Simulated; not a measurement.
**Is this IrW structure a true minimum?**

It was relaxed at this level from a cell as deposited in COD.

These are results of DFT PBE, scalar-relativistic, plane waves, PAW, not measurements. Cutoff 420 eV; k points 10×16×10 on the computed 4-atom cell (Γ-centred); Gaussian smearing, width 0.10 eV; no spin polarisation.

The cell below (4 atoms, space group Pmma (No. 51)) is relaxed within its symmetry.

```
Ir W
1.0
     4.48503    0.00000    0.00000
     0.00000    2.78212    0.00000
     0.00000    0.00000    4.85498
Ir W
2 2
Direct
  0.25000 0.50000 0.67641
  0.75000 0.50000 0.32359
  0.25000 0.00000 0.17212
  0.75000 0.00000 0.82788
```

For the test a repeat of it with 8 atoms (edges 2.78, 4.49, 9.71 Å) was strained at random (σ = 1.5 % a component), the atoms were moved at random (σ = 0.10 Å), and all was relaxed again on a coarse 8×6×2 mesh (in the run’s order of axes) with 0.20 eV smearing, with no symmetry imposed.

Spin–orbit coupling, which can matter for Ir and W, is left out.

**Question.** Is the structure stable against such a distortion?

**Answer.** It returns, within 1 meV/atom of the unmoved cell on that mesh and with the same symmetry when read at 0.1 Å. So it is stable against the distortions that fit this cell and that this random move excites. Modes that don't fit the cell aren't tested.

Wall time of the runs, where recorded: PBE single point (8 atoms), 5.9 s; PBE cell relaxation (2 runs, 4 to 8 atoms), 95 s to 1.7 min each. They ran on one thread of AMD EPYC 9R45 (Zen 5). Launch command: `dft run input.yaml --threads 1 --pin off --max-ram 2560MiB --backend cpu --events-out ev --progress --plain --runs-dir out`. This isn't a like-for-like benchmark. The hosts were shared with other jobs. The program was a development build.
